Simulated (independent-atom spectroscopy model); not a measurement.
Line intensities are computed for a thin foil, without absorption or detector efficiency. Only a fixed set of main lines is modelled (Kα, Kβ; from Sc Lℓ, Lη, Lα, Lβ1-4,6,15, Lγ1-3; from Gd Mα and Mβ, which are rough), and Siegbahn partners within 80 eV are merged at their weighted mean. Lines under 0.5 % are left out. Conditions: 120 keV beam, spectrum up to 40 keV.

Question: Which composition gives this spectrum?

```
energy (keV)  relative intensity
       0.392                31.9
       1.902                 3.8
       1.996                 1.1
       2.166               100.0
       2.257                35.9
       2.312                0.64
       2.329                 8.1
       2.367                 2.4
       2.462                0.89
       2.664                 1.2
      16.521                13.7
      16.615                26.1
      18.617                 6.6
      18.952                0.97
```

In this model the signal per atom, relative to the largest, is 0.425 for the peak at 0.392, 1.00 for the peak at 2.166.

A. Nb₄N₅
B. Nb₄N₃
C. Nb₂N
D. Nb₅N₆

Answer: B. Assignments: 0.392 N Kα1,2, 1.902 Nb Lℓ, 1.996 Nb Lη, 2.166 Nb Lα1,2, 2.257 Nb Lβ1, 2.312 Nb Lβ6, 2.329 Nb Lβ3,4, 2.367 Nb Lβ2,15, 2.462 Nb Lγ1, 2.664 Nb Lγ2,3, 16.521 Nb Kα2, 16.615 Nb Kα1, 18.617 Nb Kβ1,3, 18.952 Nb Kβ2. Intensity over signal per atom gives N 31.9/0.425 ≈ 75, Nb 100.0/1.00 ≈ 100, in the ratio 3 : 4.
